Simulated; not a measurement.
**Field gradients of MgHOF from run to run**

Cell of run 1: an entry of the Crystallography Open Database (COD), taken as it stands.

Space group Pnma (No. 62); a = 10.1299, b = 3.0723, c = 4.6760 Å.

```
site  Wyckoff  site symmetry       x       y       z
  Mg       4c            .m.  0.1322  0.7500  0.5109
   H       4c            .m.  0.9247  0.7500  0.9160
   O       4c            .m.  0.4517  0.7500  0.7816
   F       4c            .m.  0.2047  0.2500  0.7473
```

One atom of each set is listed.

Relaxed positions (PBE, cell held):

Mg (0.1321, 0.7500, 0.5120)
H (0.9320, 0.7500, 0.9183)
O (0.4513, 0.7500, 0.7848)
F (0.2053, 0.2500, 0.7575)

All runs are DFT with the program (plane waves and PAW, scalar-relativistic unless spin–orbit coupling is named, Γ-centred meshes, Fermi–Dirac smearing where given) in this cell.

Run 1: PBE, atoms as given; 420 eV, 3×7×5 k-points, smearing 0.02 eV.
Run 2: PBE, atoms relaxed; 420 eV, 3×7×5 k-points, smearing 0.02 eV.
Run 3: r2SCAN, at the relaxed atoms; 500 eV, 3×7×5 k-points, smearing 0.02 eV.
Run 4: LDA, at the relaxed atoms; 420 eV, 3×7×5 k-points, smearing 0.02 eV.

```csv
run,Mg V_zz (η),H V_zz (η),O V_zz (η),F V_zz (η)
1,-0.74 (0.27),4.37 (0.00),12.08 (0.07),-3.30 (0.23)
```

The results of the other runs, out of order. V_zz in 10²¹ V/m².

```tsv
result	Mg V_zz (η)	H V_zz (η)	O V_zz (η)	F V_zz (η)
A	-0.48 (0.71)	4.19 (0.00)	12.18 (0.07)	-3.39 (0.37)
B	-0.46 (0.70)	4.11 (0.00)	12.58 (0.07)	-3.40 (0.30)
C	-0.44 (0.70)	4.23 (0.00)	11.30 (0.08)	-3.37 (0.36)
```

Task: Which result belongs to which run?

Result: A is run 2, B is run 3, C is run 4. Taken one at a time, the positions of the atoms (as given or relaxed) move the tensors on these sites by up to 1.85 (largest principal value of the change, on O), the functional (between the two that differ most) by 1.28 (O). On Mg V_xx and V_yy change places between runs (or their axes turn by over 50°), so η hides a larger change.

In runs 1, 3, 4 the atoms aren't at the calculated equilibrium (largest force 0.45, 0.39, 0.59 eV/Å).

Time and hardware: 4 timed runs behind this (inputs of 16 atoms) took 15 to 51 s of wall time each, on one thread of Arm Neoverse V2. Launch command: `dft run input.yaml --threads 1 --pin off --max-ram 2560MiB --backend cpu --events-out ev --progress --plain --runs-dir out`. The hosts were shared, so the times are rough. The program was a development build.
